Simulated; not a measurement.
YbAl3 under changes of volume

One of the cells (19.767 Å³/atom); the others are scaled copies at fixed shape and fractional positions:

```xyz
4
Lattice="4.2921 0.0000 0.0000 0.0000 4.2921 0.0000 0.0000 0.0000 4.2921" Properties=species:S:1:pos:R:3 pbc="T T T"
Yb    0.0000    0.0000    0.0000
Al    2.1460    0.0000    2.1460
Al    2.1460    2.1460    0.0000
Al    0.0000    2.1460    2.1460
```

The cell comes from a database or a generator and needn't be the stable form of this composition.

* Program: an electronic-structure code
* Functional: r2SCAN
* Potentials or basis: built-in PAW
* Cutoff: 500 eV (not typed: the program's choice for these potentials)
* k mesh: 6 × 6 × 6
* Occupations: fermi-dirac, width 0.05 eV
* Spin: collinear spin, ferromagnetic start
* Starting moments: [1.0, 0.0, 0.0, 0.0] μB

| volume (Å³/atom) | energy over the lowest point (meV/atom) | pressure (GPa) |
| --- | --- | --- |
| 18.581 | 0.00 | -0.2 |
| 18.977 | 2.50 | -1.7 |
| 19.372 | 8.52 | -3.1 |
| 19.767 | 17.69 | -4.3 |
| 20.163 | 29.65 | -5.4 |
| 20.558 | ? | ? |
| 20.953 | 60.78 | -7.1 |

Q: What does the run at 20.558 Å³/atom give?

A: Energy over the lowest point 44.11 meV/atom; pressure -6.3 GPa.

Worked out: A Birch-Murnaghan fit of order 3 (a polynomial in V^(-2/3)) to the other rows has its minimum at 18.52 Å³/atom, just outside them, with B0 = V·E''(V) = 76 GPa and B' = 4.4. It gives 44.11 meV/atom at 20.558 Å³/atom, against the run's 44.11, and -dE/dV = -6.3 GPa, against -6.3.

Energies are extrapolated to zero smearing.

Caveats: the magnetic or orbital state may not be the lowest; without U or exact exchange the f levels are misplaced, which can close gaps and shift moments and volumes; the PAW data sets come from PBE, with cores solved anew for the run's functional, which leaves a small shift of forces and pressure; the starting moments weren't kept.

Timing: 7 timed runs behind this (r2SCAN single point; inputs of 4 atoms) needed 8.2 to 11 s of wall time each (median 9.5 s), on 2 threads of Arm Neoverse V2. Launch command: `dft run input.yaml --threads 2 --pin off --max-ram 5632MiB --backend cpu --events-out ev --progress --plain --runs-dir out`. The hosts were shared, so the times are rough. The program was a development build.
